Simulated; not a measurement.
**NiSi2**

**What was measured.** A cell as deposited of cubic NiSi2 (space group Fm-3m), temperature not stated, from the Crystallography Open Database (1973), has a = 5.406 Å and 13.17 Å³/atom.

Method: PBE, scalar-relativistic; collinear spin; PAW, 420 eV, 12×12×12 k-mesh, Gaussian smearing of 0.05 eV; PAW files: the program's generated set soft_2.

```yaml
crystal:
  lattice:
    - [0.00000, 2.72165, 2.72165]
    - [2.72165, 0.00000, 2.72165]
    - [2.72165, 2.72165, 0.00000]
  atoms:
    - { symbol: Si, position: [0.25000, 0.25000, 0.25000] }
    - { symbol: Si, position: [0.75000, 0.75000, 0.75000] }
    - { symbol: Ni, position: [0.00000, 0.00000, 0.00000] }
```

The chain of runs began from a cell as deposited in COD, expanded in volume. Of that entry: the entry's cell lengths or inner coordinates differ somewhat from later room-temperature determinations.

Magnetic state: non-magnetic, site spin moments none.

The geometry was relaxed with PBE and stays fixed; the gap of the first row includes a band path, the others are on their meshes. A negative pressure means that the level wants a smaller cell.

| level | k-mesh | gap (eV) | P (GPa) | rough cost (core-min) |
| --- | --- | --- | --- | --- |
| PBE | 12×12×12 | metal | 0.0 | – |
| r²SCAN | 12×12×12, 500 eV | metal | -5.1 | 0.4 |
| PBEsol | 12×12×12 | metal | -4.6 | – |

(1) What do the gap and the pressure become under PBE with spin–orbit coupling, moments started along [001] (12×12×12)?

(2) Give the gap and the pressure for LDA (12×12×12).

Answers:

(1) Gap zero (metallic), pressure 0.0 GPa; cost roughly 2.1 core-minutes.

(2) Gap zero (metallic), pressure -7.8 GPa.

**Reading the ladder.**

To first order a pressure P at this geometry moves the equilibrium volume by ΔV/V ≈ P/B0, with B0 = 142 GPa from PBE's equation of state: r²SCAN −5.10/142.0 = −3.6 %, about 13.0 Å³/atom; PBEsol −4.57/142.0 = −3.2 %, about 13.0 Å³/atom; LDA −7.81/142.0 = −5.5 %, about 12.7 Å³/atom (from 13.44). These are estimates, not relaxations.

The database's cell has 13.17 Å³/atom; among these estimates PBEsol comes closest, with r²SCAN about as close.

The pressures rise from LDA over PBEsol to PBE. The gradient terms favour an uneven density and so weaken the binding; PBEsol's are smaller than PBE's, and LDA has none.

**Comparison.** The computed cell (5.443 Å, 13.44 Å³/atom) differs from the database's by +2.1 % in volume, about +0.7 % in length. PBE usually overestimates volumes by a few per cent.

Pressures are a third of the stress tensor's trace; costs are rough, on shared cores (Arm Neoverse V2).

NiSi2 is metallic at every level, and the choice of functional shows up in the cell volume instead. The even number of valence electrons per formula unit would allow a gap, but overlapping bands prevent one. The Ni 3d states are largely filled and mix with Si sp states, leaving broad hybrid bands at the Fermi level. This probably keeps the exchange enhancement too weak for a moment, in line with the non-magnetic solution found. Spin-orbit coupling leaves the pressure at 0.0 GPa, as expected for light elements with a nearly full d shell.

The measured volume lies between PBE's and the smaller estimates from PBEsol and r²SCAN. Removing zero-point and thermal expansion from the measured value would shift the comparison somewhat further towards those two. PBE's length deviation of about +0.7 % is not small beside the well-known slight lattice mismatch between NiSi2 and silicon, so epitaxial strain should be derived from both lattices relaxed with the same functional, not from this cell set against a measured substrate.
